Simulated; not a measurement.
Run this with the DFT code, driven from Python and show what comes out.

Input file `gaas.cif`:
```cif
data_GaAs
_cell_length_a 3.993590
_cell_length_b 3.993590
_cell_length_c 6.586109
_cell_angle_alpha 90.00000
_cell_angle_beta 90.00000
_cell_angle_gamma 120.00000
_symmetry_space_group_name_H-M 'P 1'
_symmetry_Int_Tables_number 1
loop_
_symmetry_equiv_pos_as_xyz
'x, y, z'
loop_
_atom_site_label
_atom_site_type_symbol
_atom_site_fract_x
_atom_site_fract_y
_atom_site_fract_z
Ga1 Ga    0.333333    0.666667    0.999984
Ga2 Ga    0.666667    0.333333    0.499984
As3 As    0.333333    0.666667    0.374016
As4 As    0.666667    0.333333    0.874016
```

`ecut_gaas.py`:
```python
'''Convergence of GaAs with the plane-wave cutoff.'''

import dft as az
from ase.io import read
from tabulate import tabulate

atoms = read('gaas.cif')
structure = az.Crystal.from_ase(atoms)

model = (
    structure.calculation()
    .kpoints(6, 6, 4)
    .occupations('fixed')
    .functional('r2scan')
)

rows = []
for value in [250, 325, 400, 475]:
    rep = model.basis(value).run(threads=1, pin='off').report
    rows.append((value, rep['free_energy_ev'] / len(rep['lattice']['sites']), rep['n_iterations'], rep['n_pw']))

print(tabulate(rows, headers=['cutoff (eV)', 'F/atom (eV)', 'iterations', 'plane waves'], floatfmt='.4f', tablefmt='grid'))

# differences from the last row
for row in rows[:-1]:
    shift = 1000 * (row[1] - rows[-1][1])
    print(f'{row[0]}: {shift:+.2f} meV/atom' + ('  (within 1 meV)' if abs(shift) < 1 else ''))
```

```console
$ python ecut_gaas.py
DeckWarning: the atoms were moved onto the symmetric positions of the space group found under crystal.symmetry.tolerance 1.0e-5 (fractional; no operation is sought that the atoms, as they stand in a [...]
DeckWarning: basis.ecutwfc = 250 eV is below the records' recommended 500 eV, and the density's cutoff is lower with it unless basis.ecutrho_ratio is high enough to keep the records' density cutoff: compare with a run at a higher cutoff
DeckWarning: basis.ecutwfc = 325 eV is below the records' recommended 500 eV, and the density's cutoff is lower with it unless basis.ecutrho_ratio is high enough to keep the records' density cutoff: compare with a run at a higher cutoff
DeckWarning: basis.ecutwfc = 400 eV is below the records' recommended 500 eV, and the density's cutoff is lower with it unless basis.ecutrho_ratio is high enough to keep the records' density cutoff: compare with a run at a higher cutoff
DeckWarning: basis.ecutwfc = 475 eV is below the records' recommended 500 eV, and the density's cutoff is lower with it unless basis.ecutrho_ratio is high enough to keep the records' density cutoff: compare with a run at a higher cutoff
+---------------+---------------+--------------+---------------+
|   cutoff (eV) |   F/atom (eV) |   iterations |   plane waves |
+===============+===============+==============+===============+
|           250 |    -4326.8617 |            7 |           785 |
+---------------+---------------+--------------+---------------+
|           325 |    -4327.8357 |            8 |          1189 |
+---------------+---------------+--------------+---------------+
|           400 |    -4327.8593 |            8 |          1677 |
+---------------+---------------+--------------+---------------+
|           475 |    -4327.8616 |            8 |          2105 |
+---------------+---------------+--------------+---------------+
250: +999.88 meV/atom
325: +25.87 meV/atom
400: +2.34 meV/atom
```
(Warnings from the package without file and line, shortened.)

The structure comes from a database of computed cells and needn't be a stable or known phase. Shifts are counted from the last row, which is itself no proven limit. Wall time of the script: 29 s on 1 thread of Arm Neoverse V2, on a shared host, peak memory 0.58 GiB.
